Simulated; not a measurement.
# Choice of functional: Sb

```
Sb
1.0
    -1.50500    1.50500    2.48000
     1.50500   -1.50500    2.48000
     1.50500    1.50500   -2.48000
Sb
1
Cartesian
  0.0000 0.0000 0.0000
```

The cell comes from COD entry 9013010, which wasn't checked; take it as a given geometry.

Spin–orbit coupling is left out, though it moves levels of the heavy atoms by tenths of an eV or more.

One fixed cell is solved with several functionals by LAPW (all electrons), scalar-relativistically. A positive pressure means that the functional wants a larger cell.

Numerical set-up: a Γ-centred 19×19×19 k mesh, Fermi–Dirac smearing of 0.05 eV, basis error target 0.25 meV/atom, no spin polarisation.

```json
{"setting": "PBE", "P (GPa)": "19.25", "lowest level at Γ above −25 eV, from the valence-band top or, without a gap, the Fermi level (eV)": "-14.57"}
{"setting": "LDA", "P (GPa)": "13.46", "lowest level at Γ above −25 eV, from the valence-band top or, without a gap, the Fermi level (eV)": "-14.59"}
{"setting": "PBEsol", "P (GPa)": "15.13", "lowest level at Γ above −25 eV, from the valence-band top or, without a gap, the Fermi level (eV)": "-14.57"}
{"setting": "r²SCAN", "P (GPa)": "18.58", "lowest level at Γ above −25 eV, from the valence-band top or, without a gap, the Fermi level (eV)": "-15.31"}
```

Cost: 4 timed runs behind this needed 50 s to 1.9 min of wall time each, on one thread of AMD EPYC 7R43 (Zen 3) or Arm Neoverse V2. Launch command: `dft run input.yaml --threads 1 --pin off --max-ram 2048MiB --backend cpu --events-out ev --progress --plain --runs-dir out`. The hosts were shared, so the times are rough. The program was a development build.
